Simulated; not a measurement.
# Piezoelectric tensor of AlGaN₂ at 11 GPa (stress–strain coefficients)

These are results of DFT PBE, scalar-relativistic, plane waves, PAW, not measurements. Cutoff 420 eV, 8×8×6 k-points (Γ-centred), fixed occupations. No spin polarisation.

The cell, relaxed at 11 GPa:
```yaml
crystal:
  lattice:
    - [3.11319, 0.00000, 0.00000]
    - [0.00000, 3.11319, 0.00000]
    - [0.00000, 0.00000, 4.38039]
  atoms:
    - { symbol: Al, position: [0.50000, 0.50000, 0.50000] }
    - { symbol: Ga, position: [0.00000, 0.00000, 0.00000] }
    - { symbol: N, position: [0.50000, 0.00000, 0.73823] }
    - { symbol: N, position: [0.00000, 0.50000, 0.26177] }
```

Other phases may be more stable at this pressure.

Q: Give the relaxed-ion proper piezoelectric stress tensor e_iJ (C/m², Voigt columns xx yy zz yz xz xy).

A:
```
x    0.00  0.00  0.00  0.00 -0.63  0.00
y    0.00  0.00  0.00  0.63  0.00  0.00
z   -0.68  0.68  0.00  0.00  0.00  0.00
```
Signs follow the orientation of the cell as given.

Q: With the elastic constants (GPa, Voigt order)
```
418.1  79.3 186.1   0.0   0.0   0.0
 79.3 418.1 186.1   0.0   0.0   0.0
186.3 186.3 302.5   0.0   0.0   0.0
  0.0   0.0   0.0 166.1   0.0   0.0
  0.0   0.0   0.0   0.0 166.1   0.0
  0.0   0.0   0.0   0.0   0.0  62.5
```
find the strain coefficients d = e·C⁻¹ (pC/N).

A:
```
x    0.00  0.00  0.00  0.00 -3.76  0.00
y    0.00  0.00  0.00  3.76  0.00  0.00
z   -2.01  2.01  0.00  0.00  0.00  0.00
```

Whether AlGaN2 exists in this form wasn't checked.

Cost: 1 run of about 5.6 core-minutes, on Intel Xeon Platinum 8375C (Ice Lake) (shared hosts).